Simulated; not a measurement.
Crystal: NiSe.

```
CELL_PARAMETERS angstrom
4.97293 2.87112 1.10532
-4.97293 2.87112 1.10532
0.00000 -5.74224 1.10532
ATOMIC_POSITIONS crystal
Se 0.27541 0.61415 0.27541
Se 0.27541 0.27541 0.61415
Se 0.61415 0.27541 0.27541
Ni 0.99280 0.73745 0.99280
Ni 0.99280 0.99280 0.73745
Ni 0.73745 0.99280 0.99280
```

Measurements of this composition are mostly on another form, of space group No. 194.

```yaml
Program: an electronic-structure code
Task: single point
Functional: PBE
Potentials_or_basis: built-in PAW
Cutoff: "420 eV (not typed: the program's choice for these potentials)"
k_mesh: 9 × 9 × 9
Occupations: fermi-dirac, width 0.05 eV
Spin: collinear spin, ferromagnetic start
Starting_moments: "[0.0, 0.0, 0.0, 1.0, 1.0, 1.0] μB"
```

On this cell: pressure 2.8 GPa; largest force 0.165 eV/Å; net moment 0.00 μB per cell; band gap on the k mesh none (metal or under the smearing width).

The same run follows on a disturbed copy (atoms moved at random, drawn with an rms of 0.05 Å):

```xyz
6
Lattice="4.9729 2.8711 1.1053 -4.9729 2.8711 1.1053 0.0000 -5.7422 1.1053" Properties=species:S:1:pos:R:3 pbc="T T T"
Se   -1.7212    0.9409    1.2684
Se   -0.0051   -1.9010    1.1998
Se    1.6536    0.9587    1.2705
Ni    1.2549   -0.7265    3.0305
Ni    0.0198    1.4671    3.0302
Ni   -1.2256   -0.7440    3.0373
```

Q: What does the disturbed cell give?

A: The energy (extrapolated to zero smearing) moves by +26.2 meV/atom; pressure 4.9 GPa; largest force 1.595 eV/Å; net moment 0.00 μB per cell; band gap on the k mesh none (metal or under the smearing width).

Forces on the atoms (eV/Å):
```
Se   0.151  0.277  0.302
Se   0.070 -1.138  1.115
Se   0.599  0.365  0.440
Ni   0.531 -0.045 -0.681
Ni  -0.384  0.380 -0.347
Ni  -0.967  0.161 -0.827
```

Stress tensor (GPa, compression positive):
```
 4.75 -0.44  0.64
-0.44  4.42 -0.71
 0.64 -0.71  5.66
```

Caveats: the starting moments weren't kept.

Run times: of two timed runs behind this (PBE single point; inputs of 6 atoms), the shorter took 1.8 min of wall time and the longer 8.5 min, on 2 threads of Intel Xeon at 2.7 GHz. Launch command: `dft run input.yaml --threads 2 --pin off --max-ram 5120MiB --backend cpu --events-out ev --progress --plain --runs-dir out`. The hosts were shared, so the times are rough. The program was a development build.
